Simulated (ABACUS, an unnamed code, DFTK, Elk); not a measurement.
**Equation of state of Si under PBE**

```yaml
crystal:
  lattice:
    - [0.00000, 2.72185, 2.72185]
    - [2.72185, 0.00000, 2.72185]
    - [2.72185, 2.72185, 0.00000]
  atoms:
    - { symbol: Si, position: [0.50000, 0.50000, 0.50000] }
    - { symbol: Si, position: [0.75000, 0.75000, 0.75000] }
```

The cell was scaled at fixed shape and fractions and run with the unnamed code, all-electron LAPW, scalar-relativistic; PBE, k mesh 8 × 8 × 8 on the cell of 2 atoms, fermi-dirac occupations of 0.05 eV, no spin polarisation, no spin-orbit coupling. Energies are those that the program minimises, any entropy of the smearing included.

```csv
V (Å³/atom),energy over the lowest row (meV/atom)
18.9549,34.60
19.3582,17.75
19.7615,6.73
20.1648,0.99
20.5681,0.00
20.9714,?
21.3746,10.42
```

**Question.** Fit the third-order Birch-Murnaghan form, give V0, B0 and B′, and predict the energy left open.

**Answer.** With y = (V0/V)^(2/3), E = E0 + (9 V0 B0/16) [(y - 1)³ B′ + (y - 1)² (6 - 4y)]. Least squares through the rows shown give V0 = 20.4549 Å³/atom, E0 = -0.18 meV, B0 = 88.68 GPa (1 eV/Å³ = 160.218 GPa) and B′ = 4.25, with a largest miss of 0.01 meV. At V = 20.9714 the form with these constants gives 3.28 meV; the run gave 3.28 meV an atom. Other set-ups at this level, from all their volumes (Å³/atom, GPa): ABACUS, PseudoDojo NC SR 0.4.1 PBE standard, plane waves: V0 20.448, B0 88.38; the unnamed code, unnamed-code PAW (earlier soft set): V0 20.458, B0 88.99; DFTK, PseudoDojo SR PBE 0.4.1 standard (PBE): V0 20.448, B0 88.39; Elk, all-electron APW+lo, large basis: V0 20.465, B0 88.65. Measured volume: 20.02 Å³/atom at 293.15 K (arxiv:1010.2317), so the fit lies +2.2 % from it. The runs are for a static lattice.

The equilibrium volume of 20.4549 Å³/atom exceeds the measured one, the familiar PBE underbinding of silicon. The close agreement between all-electron and pseudopotential results points to the functional rather than the basis or the core treatment. PBE's gradient correction favours inhomogeneous densities and so lowers the energy cost of stretching the covalent bonds. Zero-point motion would expand the computed lattice further, so its absence can't account for the excess.

The bulk modulus of 88.68 GPa is likewise below the well-known experimental value, as expected when the equilibrium bonds are too long and the energy curve is sampled where it is softer. The resistance to compression comes from the directional sp³ network, in which shortening the bonds raises the kinetic energy and the Pauli repulsion steeply; the positive B′ reflects this stiffening. The recovered energy at the omitted volume confirms a smooth interpolation near equilibrium, but says nothing about the pressure at which the tetrahedral network would give way to a denser, metallic phase.

Wall time of the runs with 2 atoms in the input: PBE equation of state in the unnamed code (2 runs), 5.6 to 23 s each on one thread. They ran on Arm Neoverse / Intel Xeon processors. The times give a sense of scale. The hosts were shared, and the unnamed code was a development build.
